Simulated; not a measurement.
## Structures of CsBr: which is lowest?

Plane-wave DFT with scalar-relativistic PAW potentials, cutoff 500 eV, Γ-centred meshes chosen by cell and gap, Gaussian smearing with energies taken to zero width. Every cell was relaxed (cell and atoms) in a run of its own, within the symmetry of its start. Functional: r2SCAN.

Relaxed structures (starts from databases or built by putting these elements on another compound's sites):
A. Pm-3m, 2 atoms in the computed cell, a = 4.323 Å; sites (symmetry × multiplicity) Cs m-3m × 1, Br m-3m × 1; start: database
B. Fm-3m, 2 atoms in the computed cell, a = 7.315 Å; sites (symmetry × multiplicity) Cs m-3m × 4, Br m-3m × 4; start: built

Rank them by energy. Could pressure change the order?

```csv
structure,group,E − E(lowest) (meV/atom),V (Å³/atom),gap on mesh (eV)
A,Pm-3m,0.0,40.38,5.19
B,Fm-3m,6.1,48.94,4.91
```

A is lowest, 6 meV/atom under B. The lowest is also the densest of these, so pressure wouldn't bring one of the others in at first order. Other structures may lie lower than all of these, and vibrations aren't counted.

Spin-orbit coupling is left out, which matters for the bands of heavy elements.

Timing: of two timed runs behind this (r2SCAN cell relaxation; inputs of 2 atoms), the shorter needed 7.5 s of wall time and the longer 11 s, on one thread of Intel Xeon Platinum 8488C (Sapphire Rapids), where recorded. Some hosts were shared with other jobs. The program was a development build.
